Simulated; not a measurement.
## Calculated field gradients at the nuclei for SiS₂

The cell is a computed structure from the Materials Project (it need not be an observed phase), taken as it stands.

Space group P2_1/c (No. 14); a = 6.4240, b = 7.9469, c = 5.8796 Å, β = 104.07°.

```
site  Wyckoff  site symmetry       x       y       z
  Si       4e              1  0.1166  0.3645  0.6126
  S5       4e              1  0.2214  0.6032  0.5144
  S9       4e              1  0.2423  0.1464  0.4842
```

One atom of each set is listed.

Computed with an electronic-structure code: DFT, r2SCAN, plane waves and PAW, scalar-relativistic, 500 eV cutoff, Γ-centred 5×4×5 k-points, Fermi–Dirac smearing 0.02 eV.

V_zz is the principal component of the electric field gradient with the largest magnitude, η = (V_xx − V_yy)/V_zz and C_Q = eQV_zz/h.

³³S: I = 3/2, Q = -69.40 mb. Quadrupole moments are those of Pyykkö's year-2017 table.

Question: Give the quadrupolar parameters of the distinct sites.

Answer: 

```
site  atoms                      first shell  V_zz (10²¹ V/m²)     η  C_Q (MHz)
  Si      4               4 S at 2.13–2.14 Å              0.73  0.65          –
  S5      4   2 Si at 2.13–2.14 Å, angle 81°            -12.86  0.66       21.6
  S9      4  2 Si at 2.13–2.14 Å, angle 108°            -13.57  0.77       22.8
```

At S5 V_zz stands upright on the plane of its two bonds (within 2°).

Si has no stable isotope with a ground-state quadrupole moment in the table, so no C_Q is given.

Time and hardware: a run of the calculation behind this (12 atoms in its input) took 40 s (wall time) on one thread of Intel Xeon 6975P-C (Granite Rapids). The command was `dft run input.yaml --threads 1 --pin off --max-ram 2560MiB --backend cpu --events-out ev --progress --plain --runs-dir out`. The host was shared, so the time is rough. The program was a development build.
